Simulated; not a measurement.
A plane-wave DFT run (scalar-relativistic PAW potentials unless the input names others): input and command.

```yaml
crystal:
  lattice:
    - [0.0, 2.6043819608, 2.6043819608]
    - [2.6043819608, 0.0, 2.6043819608]
    - [2.6043819608, 2.6043819608, 0.0]
  atoms:
    - { symbol: Li, position: [0.0, 0.0, 0.0] }
    - { symbol: Cl, position: [0.5, 0.5, 0.5] }
basis:
  ecutwfc: 420
  ecutrho_ratio: 1
kpoints:
  mp_grid: { grid: [8, 8, 8] }
hamiltonian:
  xc: pbe
scf:
  occupations: { method: fixed }
  max_iter: 75
output:
  forces: true
  eigenvalues: true
  stress: true
```

```bash
dft run input.yaml --threads 1 --pin off --max-ram 1228MiB --backend cpu --events-out ev --progress --plain --runs-dir out
```

Abridged log:
```
Basis set: ecut = 420 eV, 701 PW (Γ), exchange–correlation on 40×40×40 points (8 copies of the dense FFT grid, shifted against one another)
Bands: 9, of which v1, the nominal top of the filled ones, is band 5 counted from 1 (4 counted from 0)
Symmetry: 48 space group operations
k-points: 29 of 512
SCF iter   1: F=—  HF=-1287.927504 eV  |F-HF|=—  |Δ(HF+E_count)|=         —  Δρ=2.04e-3  dr2=6.74e-4  ethr=1.77e-3  ⟨swp⟩=5.3  Hψ=1625  notcnv=0  defer=35
SCF iter   2: F=—  HF=-1287.928208 eV  |F-HF|=—  |Δ(HF+E_count)|=   7.04e-4  Δρ=8.89e-4  dr2=6.49e-5  ethr=6.74e-6  ⟨swp⟩=2.0  Hψ=673  notcnv=0  defer=52
SCF iter   3: F=—  HF=-1287.928147 eV  |F-HF|=—  |Δ(HF+E_count)|=   6.10e-5  Δρ=4.87e-4  dr2=1.50e-5  ethr=6.49e-7  ⟨swp⟩=2.0  Hψ=440  notcnv=0  defer=53
SCF iter   4: F=—  HF=-1287.928254 eV  |F-HF|=—  |Δ(HF+E_count)|=   1.07e-4  Δρ=2.48e-5  dr2=1.88e-7  ethr=1.50e-7  ⟨swp⟩=2.0  Hψ=440  notcnv=0  defer=53
SCF iter   5: F=-1287.928254 eV  HF=-1287.928254 eV  |F-HF|=1.35e-8  |Δ(HF+E_count)|=   1.34e-7  Δρ=5.27e-6  dr2=4.44e-9  ethr=1.88e-9  ⟨swp⟩=2.0  Hψ=377  notcnv=0  defer=53
SCF iter   6: F=-1287.928255 eV  HF=-1287.928255 eV  |F-HF|=2.01e-10  |Δ(HF+E_count)|=   1.66e-8  Δρ=7.43e-7  dr2=2.72e-10  ethr=4.44e-11  ⟨swp⟩=5.0  Hψ=1432  notcnv=0
SCF 1 converged in 6 iterations: F = -1287.928255 eV  dr2 = 2.72e-10
SCF converged after 6 iterations
Free energy (F): -1287.928255 eV
Harris-Foulkes:  -1287.928255 eV  (|F-HF|=2.01e-10)
Internal energy: -1287.928255 eV  (E = F + TS)
E sigma→0 (E₀):  -1287.928255 eV
Fermi energy:    1.320870 eV
--- Forces (eV/Å), atoms counted from 1 ---
  atom   1  Li     0.00000000     0.00000000     0.00000000
  atom   2  Cl     0.00000000     0.00000000     0.00000000
--- Stress (GPa, compression-positive) ---
        1.074304       0.000000       0.000000
        0.000000       1.074304       0.000000
        0.000000       0.000000       1.074304
  P = ⅓ Tr σ = 1.0743 GPa (10.743 kbar)
```

Q: Find the fault.

A: The fault is a density cutoff too low for products of the waves, which reach up to 4 times the waves' cutoff (basis.ecutrho_ratio: not typed → 1, the first being the value of the sound run). Setting it back cures it. The log, from which this was withheld above, says: «Warning: basis.ecutrho_ratio = 1 (ecutrho = 420 eV) is below the records' recommended 1680 eV» «settings of this run that can trade accuracy for cost: basis.ecutrho_ratio < 4. Do not mix this run's numbers with those of runs without the same settings; the input reference describes each key» The run converged all the same, with an energy at zero smearing 49.06 meV/atom below the reference's, pressure 1.07 GPa, largest force 0.000 eV/Å, gap on the mesh 6.10 eV, so convergence alone doesn't show that an input is right. A reference run on usual settings, whose relaxation ended at this geometry, converged, and the end of its own relaxation has pressure -1.00 GPa, largest force 0.000 eV/Å, gap on the mesh 6.07 eV (its cell was held, or driven to that pressure on purpose).

Cost: of two timed runs behind this (inputs of 2 atoms), the shorter needed 1.7 s of wall time and the longer 8.2 s, on one thread (processor not recorded). For example: PBE cell relaxation, 8.2 s. The program was a development build.
